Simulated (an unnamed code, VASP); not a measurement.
**MoSe2 in VASP and in the unnamed code**

INCAR

```
PREC     = Accurate       # precision mode
ENCUT    = 520            # plane-wave cutoff, eV
EDIFF    = 1E-6           # SCF threshold, eV
ISMEAR   = 0              # smearing method
SIGMA    = 0.015          # smearing width, eV
LREAL    = F              # projectors in reciprocal space
LASPH    = T              # aspherical terms in the spheres
NELM     = 60             # most SCF steps
ALGO     = Normal         # electronic algorithm
ISIF     = 2              # what is computed and relaxed
LWAVE    = F              # write WAVECAR
LCHARG   = F              # write CHGCAR
GGA      = PE             # functional
```

KPOINTS

```
Automatic mesh
0
Gamma
  9 9 2
```

File POSCAR:

```
MoSe2
1.0
    3.2880000000      0.0000000000      0.0000000000
   -1.6440000000      2.8474915276      0.0000000000
    0.0000000000      0.0000000000     12.9000000000
Mo Se
2 4
Direct
    0.6666666667      0.3333333333      0.7500000000
    0.3333333333      0.6666666667      0.2500000000
    0.6666666667      0.3333333333      0.3750000000
    0.3333333333      0.6666666667      0.8750000000
    0.6666666667      0.3333333333      0.1250000000
    0.3333333333      0.6666666667      0.6250000000
```

File input.yaml:

```yaml
crystal:
  lattice:
    - [3.288, 0.0, 0.0]
    - [-1.644, 2.8474915276, 0.0]
    - [0.0, 0.0, 12.9]
  atoms:
    - { symbol: Mo, position: [0.6666666667, 0.3333333333, 0.75] }
    - { symbol: Mo, position: [0.3333333333, 0.6666666667, 0.25] }
    - { symbol: Se, position: [0.6666666667, 0.3333333333, 0.375] }
    - { symbol: Se, position: [0.3333333333, 0.6666666667, 0.875] }
    - { symbol: Se, position: [0.6666666667, 0.3333333333, 0.125] }
    - { symbol: Se, position: [0.3333333333, 0.6666666667, 0.625] }
hamiltonian:
  xc: pbe
  pseudopotentials: { kind: paw }
kpoints:
  mp_grid: { grid: [9, 9, 2] }
scf:
  occupations: { method: gaussian, width: 0.015 }
output:
  forces: true
  stress: true
  eigenvalues: true
```

Alike in both runs: task single point; functional PBE; k mesh 9 × 9 × 2; occupations gaussian, width 0.015 eV; no spin polarisation.

|  | VASP | unnamed code |
| --- | --- | --- |
| version | VASP 6.6.1 | unnamed code |
| potentials or method | VASP PAW PBE potentials, release 64 (Mo_sv, Se) | unnamed-code PAW |
| plane-wave cutoff (eV) | 520 | 420 |
| valence electrons in the cell | 52 | 92 |

|  | VASP | unnamed code | unnamed code less VASP |
| --- | --- | --- | --- |
| gap on the k mesh at the Fermi level (eV) | 0.88 | 0.89 | +0.008 |
| least direct gap on the mesh (eV) | 1.38 | 1.38 | 0.000 |
| pressure (GPa) | 8.3 | 8.0 | -0.29 |
| largest component of the traceless stress (GPa) | 3.68 | 3.62 | -0.066 |
| rms of the force components (eV/Å) | 0.540 | 0.520 | -0.0202 |

Atom by atom the forces differ by 0.020 eV/Å (rms over components). The two sets of potentials don't hold the same shells in valence.

Caveats: the cell's inner coordinates are idealised or old, which leaves forces on the atoms; this functional lacks dispersion, which binds the layers, so the pressure and a relaxed spacing across them are unreliable; an odd mesh through Γ misses points on the zone boundary, where band edges often lie (VASP); odd divisions of the mesh miss points on the zone boundary, where band edges often lie, so the gap on the mesh can be too wide (unnamed code). As with any semilocal functional, this PBE gap is likely too small.

How long it took:

|  | VASP | unnamed code |
| --- | --- | --- |
| wall time | not given | 8.1 s |
| run on | 1 core | 2 threads |
| processor | Intel Xeon 6975P-C (Granite Rapids) | Intel Xeon at 2.5 GHz (Skylake/Cascade Lake) |
| launch command | `mpirun -np 1 vasp_std > vasp.out` | `dft run input.yaml --threads 2 --pin off --max-ram 5632MiB --backend cpu --events-out ev --progress --plain --runs-dir out` |

Each time is that of a single run on a shared host, so it is rough. A time includes anything else that the run computed. The unnamed code was a development build.
